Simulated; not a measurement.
# CuPd (R-3m): further runs

One crystal, CuPd, is run at these levels: r2SCAN; tasks: relaxation of cell and atoms.

All numbers are computed with an electronic-structure code; they aren't measurements. Logs are shortened: lines on timing, memory, paths and dates and some standing lists are left out, and cuts for length are marked.

## Step 1: Starting point

Symmetry: R-3m, No. 166, trigonal system. Conventional cell: a = 2.709 Å, b = 2.709 Å, c = 12.657 Å, α = 90.00°, β = 90.00°, γ = 120.00°. Pd (site symmetry -3m) is surrounded by 6 Cu at 2.63 Å and 6 Pd at 2.71 Å. Cu (site symmetry -3m) is surrounded by 6 Pd at 2.63 Å and 6 Cu at 2.71 Å.

The cell comes from a database or a generator and needn't be the stable form of this composition.

## Step 2: Relaxation of cell and atoms, r2SCAN

input.yaml reads:

```yaml
crystal:
  lattice:
    - [1.3545766024, 0.782065166, 4.2189548006]
    - [-1.3545766024, 0.782065166, 4.2189548006]
    - [0.0, -1.5641303321, 4.2189548006]
  atoms:
    - { symbol: Pd, position: [0.5, 0.5, 0.5] }
    - { symbol: Cu, position: [0.0, 0.0, 0.0] }
hamiltonian:
  xc: r2scan
  pseudopotentials: { kind: paw }
kpoints:
  mp_grid: { grid: [11, 11, 11] }
scf:
  occupations: { method: fermi_dirac, width: 0.05 }
output:
  forces: true
  stress: true
  eigenvalues: true
relax:
  f_tol: 0.01
  max_steps: 40
  cell: { stress_tol: 0.05 }
```

Potentials or basis: built-in PAW.

Command:

```sh
$ dft run input.yaml --threads 2 --pin off --max-ram 5632MiB --backend cpu --events-out ev --progress --plain --runs-dir out
```

Output:

```text
Warning: RAYON_NUM_THREADS=2 ignored (pool sized by the plan → 2); use --threads N
basis.fft_grid_basis auto: the FFT boxes are laid along the combinations [[1, 0, -1], [0, 1, -1], [0, 0, 1]] of the cell's own vectors, 2.709, 2.709 and 4.500 Å long. The dense box has 20×20×36 points. Along the cell's own vectors, as sized, it would have 36×36×36, 3.24 times as many. Of the 12 symmetry operations that the crystal satisfies within crystal.symmetry.tolerance (time reversal apart; of a slab, those that keep its plane) the dense box along the cell's own vectors carries 12, and the one as laid loses 8 of those. basis.fft_grid_basis: typed keeps the cell's own vectors: state it where this run's energies or levels are differenced outside the engine with another run's, or held beside a run that keeps those vectors.
Engine: dft, aarch64-unknown-linux-gnu
Pseudopotentials: kind: paw
Pseudopotential: Pd, paw, valence charge 18, recommended cutoff 500 eV (meta_gga), Pd.paw
Pseudopotential: Cu, paw, valence charge 19, recommended cutoff 500 eV (meta_gga), Cu.paw
Functional definition: r2SCAN
  parameter k0 = 0.174
  parameter k1 = 0.065
  parameter a1 = 4.9479
  exchange = r2scan_x(k0 = k0, k1 = k1, a1 = a1)
  correlation = r2scan_c
Crystal: 2 atoms, lattice volume = 26.817 Å³
Basis set: ecut = 500 eV, 675 PW (Γ), FFT grids on a1−a3, a2−a3, a3, exchange–correlation on 80×80×144 points (64 copies of the dense FFT grid, shifted against one another)
Bands: 23, of which v1, the nominal top of the filled ones, is band 19 counted from 1 (18 counted from 0)
Symmetry: 12 space group operations
Space group: R-3m (ITA 166), of the structure as read, at distance tolerance 3.0e-5 Å
k-points: 146 of 1331
Non-local potential: Pd, projectors of the file, l = 0: 2, l = 1: 2, l = 2: 2, l = 3: 1
Non-local potential: Cu, projectors of the file, l = 0: 3, l = 1: 2, l = 2: 3, l = 3: 1
PAW form: soft (Blöchl's): semilocal exchange-correlation on the pseudo side does not see the compensation charge
PAW frozen core: Pd, regenerated for the run's functional (the file was generated under x = pbe(κ = 0.804, μ = 0.2195149727645171), c = pbe(β = 0.06672455060314922))
PAW frozen core: Cu, regenerated for the run's functional (the file was generated under x = pbe(κ = 0.804, μ = 0.2195149727645171), c = pbe(β = 0.06672455060314922))
PAW one-centre angular grid: Pd, 590 points (default); XC on 160 Gauss nodes
PAW one-centre angular grid: Cu, 590 points (default); XC on 160 Gauss nodes
Initial density: superposition of atomic densities (neutral atoms: chi_scale 0, normalization atom), corrected by the library's trained network
Initial wavefunctions: pseudopotential atomic-orbital guess
Functional: x = r2scan, c = r2scan; τ floored in thin density (d = 2e-4 eV/Å³)
SCF iter   1: F=—  HF=-13617.194122 eV  |F-HF|=—  |Δ(HF+E_count)|=         —  Δρ=3.91e-2  dr2=2.40e-1  dr2_τ=9.39e-3  ethr=1.77e-3  ⟨swp⟩=5.8  Hψ=13727  notcnv=0
preconditioner: auto → Kerker (q_TF=auto, 2.879 Å⁻¹)  [metal: Δε(μ)=0.016 eV  Ē_g=11.340 eV  σ=0.050 eV  W_gap=0.08  n_scr=14 (ndim 8)  ℏωp=32.9 eV  f_vac=0.000  D(μ)=0.71/eV (n_scr^D=2)]
SCF iter   2: F=—  HF=-13617.193201 eV  |F-HF|=—  |Δ(HF+E_count)|=   9.22e-4  Δρ=2.23e-2  dr2=8.39e-2  dr2_τ=3.22e-3  ethr=6.49e-4  ⟨swp⟩=2.0  Hψ=6306  notcnv=0  defer=29
SCF iter   3: F=—  HF=-13617.172699 eV  |F-HF|=—  |Δ(HF+E_count)|=   2.05e-2  Δρ=1.22e-2  dr2=2.60e-2  dr2_τ=6.15e-4  ethr=2.27e-4  ⟨swp⟩=2.1  Hψ=5372  notcnv=0  defer=29
SCF iter   4: F=—  HF=-13617.169409 eV  |F-HF|=—  |Δ(HF+E_count)|=   3.29e-3  Δρ=4.26e-3  dr2=3.91e-3  dr2_τ=1.74e-4  ethr=7.03e-5  ⟨swp⟩=1.7  Hψ=4697  notcnv=0  defer=28
[... 36 lines left out ...]
SCF converged after 8 iterations
Free energy (F): -13617.169394 eV
Harris-Foulkes:  -13617.169394 eV  (|F-HF|=1.82e-12)
Internal energy: -13617.163181 eV  (E = F + TS)
E sigma→0 (E₀):  -13617.166288 eV
Entropy (-TS):   -0.006213 eV (-3.107 meV/atom)
Fermi energy:    17.999010 eV
--- Per-component energies (eV) ---
  E_band       = -531.968776
  E_kinetic    = 816.085176
  E_local      = -5915.401730  (includes V_loc(G=0)·N_el)
  E_nonlocal   = 616.619384
  E_hartree    = 2563.595496
  E_xc         = -243.876936
  E_vxc        = -356.774906  (∫ρ·V_xc dr)
  E_paw        = -5453.843532  (= ΣΔE_a)
  E_vpaw       = -845.684309  (= ΣTr[D̂ρ^β])
  E_aug_tail   = 0.000259  (compensation charges beyond the density's cutoff)
  E_vtau       = 25.996457  (kinetic-family band-sum trace: ∫τ·v_τ [+ j·A + Jᵃ·Aᵃ] dr)
  E_ewald      = -5999.588102
  E_core_change = -0.753195  (= ΣΔE_core)
  E_smearing   = -0.006213  (= −TS)
  E_closure    = -0.000000  (closes the sum)
  Σ components = -13617.169394   (vs F -13617.169394, Δ=0.00e0)
--- Forces (eV/Å), atoms counted from 1 ---
  atom   1  Pd     0.00000000     0.00000000     0.00000000
  atom   2  Cu    -0.00000000     0.00000000    -0.00000000
  max |Σ_I F_I| component: 1.68e-28 eV/Å
--- Stress (GPa, compression-positive) ---
        0.032027       0.000000       0.000000
        0.000000       0.032027       0.000000
        0.000000       0.000000       0.018693
  P = ⅓ Tr σ = 0.0276 GPa (0.276 kbar)
--- Band table (eV; the first three rows and the last of 146) ---
  k-point 0: bands = ["-97.7316", "-68.5220", "-53.5861", "-53.5354", "-53.5354", "-33.3888", "-33.2263", "-33.2263", "9.8363", "12.7706", "14.9038", "14.9038", "15.3802", "15.3802", "15.6007", "16.4163", "16.4163", "17.5357", "17.5357", "18.8486", "24.8986", "35.9718", "38.4496"]
  k-point 1: bands = ["-97.7313", "-68.5181", "-53.5856", "-53.5387", "-53.5363", "-33.3846", "-33.2586", "-33.2341", "10.1074", "12.9639", "14.7869", "15.0582", "15.2699", "15.4420", "15.6504", "16.3394", "16.4513", "16.7491", "17.4718", "19.8727", "25.0107", "35.6518", "36.8593"]
  k-point 2: bands = ["-97.7305", "-68.5076", "-53.5845", "-53.5478", "-53.5386", "-33.3733", "-33.3446", "-33.2551", "10.8753", "13.4278", "14.5530", "14.9134", "15.4098", "15.6550", "15.7481", "15.8920", "16.2499", "16.5923", "17.2995", "21.3806", "25.4610", "32.3927", "36.3017"]
  k-point 145: bands = ["-97.7313", "-68.5181", "-53.5852", "-53.5388", "-53.5362", "-33.3871", "-33.2586", "-33.2342", "12.0460", "12.3537", "14.7496", "14.9163", "15.3830", "15.4696", "15.7142", "15.7943", "16.1705", "16.3446", "16.9289", "17.1729", "32.3908", "34.7372", "35.9925"]
--- Relaxed structure (2 steps of the walk, 2 accepted, 1 SCFs on fresh bases) ---
  F+E_penalty+E_count = -13617.16939433 eV   max|allowed force component| = 1.178e-28 eV/Å   (the final SCF, on the basis selected at the relaxed cell)
  cell:  # Å, volume = 26.7113 Å³
    - [1.3524932948658814, 0.780862367851328, 4.2153564616636094]
    - [-1.3524932948658814, 0.780862367851328, 4.2153564616636094]
    - [3.597336050998285e-35, -1.561724735752613, 4.2153564616543555]
  atoms:
    - { symbol: Pd, position: [0.5, 0.5, 0.5] }
    - { symbol: Cu, position: [6.340202317848767e-37, 6.340202317848767e-37, 6.340202317646093e-37] }
```

It took 19 s on 2 threads of Arm Neoverse V1, shared host; peak memory 0.46 GiB.

Results:

| Quantity | Value |
| --- | --- |
| Free energy | -13617.1694 eV |
| Relaxed volume | 13.36 Å³/atom |
| Relaxed cell | a = 4.495 Å, b = 4.495 Å, c = 4.495 Å, α = 35.02°, β = 35.02°, γ = 35.02° |
| Space group after relaxing (to 0.05 Å) | R-3m (No. 166) |
| Energy gained by relaxing | 0.1 meV/atom |
| Ionic steps | 3 |
| Pressure after relaxing | 0.0 GPa |
| Band gap on the k mesh | none (metal or under the smearing width) |

Step by step:
| step | energy change (eV) | largest force (eV/Å) | volume (Å³) |
| --- | --- | --- | --- |
| 1 | 0.0000 | 0.0000 | 26.82 |
| 2 | -0.0003 | 0.0000 | 26.71 |
| 3 | -0.0002 | 0.0000 | 26.71 |

Final structure:
```yaml
crystal:
  lattice:
    - [1.35249, 0.78086, 4.21536]
    - [-1.35249, 0.78086, 4.21536]
    - [0.00000, -1.56172, 4.21536]
  atoms:
    - { symbol: Pd, position: [0.50000, 0.50000, 0.50000] }
    - { symbol: Cu, position: [0.00000, 0.00000, 0.00000] }
```

Caveat: the plane-wave basis is chosen anew once the cell has moved, so the energies of steps on either side of that aren't comparable; the PAW data sets come from PBE, with cores solved anew for the run's functional, which leaves a small shift of forces and pressure.

## Step 3: Relaxation of cell and atoms, r2SCAN, target pressure 2 GPa, at which the enthalpy is minimised

input.yaml, as its differences from that of step 2:

```diff
@@ -22,2 +22,2 @@
   max_steps: 40
-  cell: { stress_tol: 0.05 }
+  cell: { stress_tol: 0.05, p_target: 2.0 }
```

Potentials or basis: built-in PAW.

Command:

```sh
$ dft run input.yaml --threads 2 --pin off --max-ram 5632MiB --backend cpu --events-out ev --progress --plain --runs-dir out
```

It took 29 s on 2 threads of Arm Neoverse V1, shared host; peak memory 0.46 GiB.

Results (log left out):

- Free energy: -13617.1676 eV
- Relaxed volume: 13.21 Å³/atom
- Relaxed cell: a = 4.480 Å, b = 4.480 Å, c = 4.480 Å, α = 35.01°, β = 35.01°, γ = 35.01°
- Space group after relaxing (to 0.05 Å): R-3m (No. 166)
- Energy change on relaxing (the enthalpy is what falls): +0.8 meV/atom
- Ionic steps: 5
- Pressure after relaxing: 2.0 GPa
- Band gap on the k mesh: none (metal or under the smearing width)

The path:
| step | energy change (eV) | largest force (eV/Å) | volume (Å³) |
| --- | --- | --- | --- |
| 1 | 0.0000 | 0.0000 | 26.82 |
| 2 | 0.0015 | 0.0000 | 26.39 |
| 3 | 0.0011 | 0.0000 | 26.42 |
| 4 | 0.0011 | 0.0000 | 26.42 |
| 5 | 0.0016 | 0.0000 | 26.42 |

Final structure:
```xyz
2
Lattice="1.3474 0.7779 4.2008 -1.3474 0.7779 4.2008 0.0000 -1.5558 4.2008" Properties=species:S:1:pos:R:3 pbc="T T T"
Pd    0.0000    0.0000    6.3012
Cu    0.0000    0.0000    0.0000
```

Levels at points of the mesh, in eV from the Fermi level:
| k point | band 16 | band 17 | band 18 | band 19 | band 20 | band 21 | band 22 | band 23 |
| --- | --- | --- | --- | --- | --- | --- | --- | --- |
| (0.00, 0.00, 0.00) | -1.60 | -1.60 | -0.47 | -0.47 | 0.82 | 6.97 | 17.99 | 20.50 |

Caveat: the plane-wave basis is chosen anew once the cell has moved, so the energies of steps on either side of that aren't comparable; the PAW data sets come from PBE, with cores solved anew for the run's functional, which leaves a small shift of forces and pressure.
